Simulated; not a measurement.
# Ag₂O

Computed with an electronic-structure code (plane waves, PAW, 420 eV cutoff): PBEsol, scalar-relativistic, no spin polarisation, Γ-centred 12×12×6 mesh, 0.05 eV Gaussian smearing. The datasets are the program's generated set soft_2.

```yaml
crystal:
  lattice:
    - [3.08439, 0.00000, 0.00000]
    - [-1.54220, 2.67116, 0.00000]
    - [0.00000, 0.00000, 4.98177]
  atoms:
    - { symbol: Ag, position: [0.33333, 0.66667, 0.29078] }
    - { symbol: Ag, position: [0.66667, 0.33333, 0.70922] }
    - { symbol: O, position: [0.00000, 0.00000, 0.00000] }
```

The chain of runs began from a cell as deposited in COD, expanded in volume. Of that entry: the entry's cell lengths or inner coordinates differ somewhat from later room-temperature determinations. The relaxed cell keeps the space group but stands far from the database's in volume, proportions or bond lengths, so the results may not describe the measured structure. The database's entry of this formula in the relaxed cell's space group, P-3m1, has axes of 3.072 × 3.072 × 4.941 Å and 13.46 Å³/atom (1963), the relaxed one 3.084 × 3.084 × 4.982 Å and 13.68.

Cell and atoms are those of this level's equilibrium.

The cell has space group P-3m1 (read at 0.01 Å). In it the stress is 0.02, 0.02, 0.01, 0.00, 0.00, 0.00 GPa and the largest force component 0.000 eV/Å. Each change below starts from this cell, without further relaxation. Stress is in GPa, positive in compression, in the order xx, yy, zz, yz, xz, xy; energies are counted from the cell above and are free energies with the smearing's entropy, which match forces and stress in a metal.

**Question.** One atom was moved along a Cartesian axis, and these forces appeared. Which atom, and about how far?
```tsv
atom	Fx (eV/Å)	Fy	Fz
Ag1	0.000	0.000	0.161
Ag2	0.000	0.000	0.134
O3	0.000	0.000	-0.295
```

**Answer.** Atom 3 (O) is moved by 0.05 Å along z; the energy changes by 7.4 meV per cell.

**Question.** What stress follows from an engineering strain of -2 % in yz, atoms carried along?

**Answer.** -0.37, 0.50, 0.08, 0.83, 0.00, 0.00 GPa; the energy changes by 2.1 meV per cell.
| atom | Fx (eV/Å) | Fy | Fz |
| --- | --- | --- | --- |
| Ag1 | 0.000 | -0.029 | -0.001 |
| Ag2 | 0.000 | 0.029 | 0.001 |
| O3 | 0.000 | 0.000 | 0.000 |
The change of the stress over the strain gives a clamped-atom stiffness of about 41 GPa for this component.
In a harmonic crystal the energy would rise by V(½Cε² − σ₀ε), with σ₀ the stress of the unstrained cell, = 2.1 meV, which matches.

Cost: 3 timed runs behind this (PBEsol single point; inputs of 3 atoms) took 5.7 to 13 s of wall time each, on 4 threads of Arm Neoverse N1. Launch command: `dft run input.yaml --threads 4 --pin off --max-ram 4096MiB --backend cpu --events-out ev --progress --plain --runs-dir out`. The hosts were shared, and the program was a development build.
